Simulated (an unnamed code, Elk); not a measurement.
Deep levels in TiAl

```xyz
2
Lattice="2.8373 0.0000 0.0000 0.0000 2.8373 0.0000 0.0000 0.0000 4.0591" Properties=species:S:1:pos:R:3 pbc="T T T"
Ti    0.0000    0.0000    0.0000
Al    1.4186    1.4186    2.0295
```

Atoms are numbered in the order listed.

The cell is COD entry 1532769, as deposited and not checked against the literature; nothing was relaxed.

Spin polarisation is left out, and whether a magnetic state lies lower isn't shown here.

Computed with DFT, PBE, all-electron APW+lo, Dirac cores, scalar-relativistic bands (Elk 11.2.3 with local patches).

Settings: a Γ-centred 12×12×8 k mesh, Fermi–Dirac smearing of 0.0544 eV, R·Kmax = 8 on the mean sphere radius, lmax = 10, no spin polarisation; local orbitals for empty d or f shells were added to the species files; the unnamed code's LAPW agrees with Elk's plain run of this crystal in finding no gap (where the two part, Elk's levels and gaps are left out).

Levels are Kohn–Sham eigenvalues in eV below the Fermi level. Cores are solved by the Dirac equation on point nuclei, without Breit or QED terms; the bands are scalar-relativistic. These are initial-state values: measured binding energies are usually larger (except deep s levels of the heaviest atoms), while splittings and shifts carry over better.

Ti1 (sphere radius 2.40 bohr, 20.37 e inside): 1s 4862.1, 2s 530.90, 2p1/2 442.07, 2p3/2 436.30

List the core levels of Al2.

1s 1505.12, 2s 102.45.

Wall-clock times with 2 atoms in the input: unnamed code, 16 s on one thread (processor not recorded). The times give a sense of scale. Some hosts were shared, so the times are rough. The unnamed code was a development build.
